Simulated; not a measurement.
# Computed properties of YGeAu

```
Y Ge Au
1.0
     4.41000    0.00000    0.00000
    -2.20500    3.81917    0.00000
     0.00000    0.00000    7.30860
Y Ge Au
2 2 2
Direct
  0.00000 0.00000 0.03410
  0.00000 0.00000 0.53410
  0.33333 0.66667 0.82500
  0.66667 0.33333 0.32500
  0.33333 0.66667 0.25000
  0.66667 0.33333 0.75000
```

Atom numbers follow the list: Y1, Y2, Ge3, Ge4, Au5, Au6.

Conventional cell: a = 4.410 Å, b = 4.410 Å, c = 7.309 Å, α = 90.00°, β = 90.00°, γ = 120.00°. Y (atom 1) has 6 Ge at 2.97 to 3.32 Å and 6 Au at 3.00 to 3.29 Å as nearest neighbours. Around Ge (atom 3) lie 3 Au at 2.60 Å and 3 Y at 2.97 Å. Au (atom 5) is surrounded by 3 Ge at 2.60 Å.

The cell is COD entry 1510171, as deposited and not checked against the literature; nothing was relaxed.

Spin–orbit coupling is left out, though it moves levels of the heavy atoms by tenths of an eV or more.

Methods: DFT, PBE, all-electron LAPW, scalar-relativistic; DFT, PBE, PAW with the program's default frozen-core files, scalar-relativistic.

For LAPW: a Γ-centred 7×7×4 k mesh, Fermi–Dirac smearing of 0.05 eV, basis error target 1 meV/atom, no spin polarisation. PAW takes a cutoff of 420 eV at this cell. The runs share mesh, smearing and spin set-up. Values come from LAPW unless marked.

```json
{
  "Pressure at this cell": "3.68 GPa",
  "Band gap": "none: bands cross the Fermi level, a metal",
  "Stress xx, yy, zz (compression positive)": "4.20, 4.20, 2.63 GPa",
  "Largest force": "0.029 eV/Å on Ge3",
  "Density of states at the Fermi level (0.2 eV bin)": "0.24 states/eV per cell",
  "Löwdin charges (with 0.38 e of the cell spilling out of the atomic basis, so their sizes and signs hang on that basis)": "Y1 0.30, Ge3 -0.76, Au5 0.65 e",
  "Bader charges (from the PAW run)": "Y1 +1.66, Ge3 -0.45, Au5 -1.21 e",
  "Volume per atom": "138.4 bohr³"
}
```

Cost: of two timed runs behind this (inputs of 6 atoms), the shorter took 43 s of wall time and the longer 3.8 min, on 2 threads (processor not recorded). The program was a development build.
